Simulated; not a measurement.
HgSe:

```
CELL_PARAMETERS angstrom
0.00000 3.03900 3.03900
3.03900 0.00000 3.03900
3.03900 3.03900 0.00000
ATOMIC_POSITIONS crystal
Hg 0.00000 0.00000 0.00000
Se 0.75000 0.75000 0.75000
```

Base run:

```yaml
Program: an electronic-structure code
Functional: PBE
Potentials_or_basis: all-electron LAPW, scalar-relativistic
Cutoff: 278 eV (chosen from the basis error)
Basis_error_allowed: 0.001 eV/atom
k_mesh: 8 × 8 × 8
Occupations: fermi-dirac, width 0.05 eV
Spin: no spin polarisation
```

Its results: pressure 4.7 GPa.

Problem. The run is repeated on the same cell with these changes: functional from PBE to r2SCAN. What comes out?

Solution. Pressure 2.9 GPa.

Cost: of two timed runs behind this (inputs of 2 atoms), the shorter needed 25 s of wall time and the longer 30 s, on one thread of Intel Xeon Platinum 8488C (Sapphire Rapids). The hosts were shared, and the program was a development build.
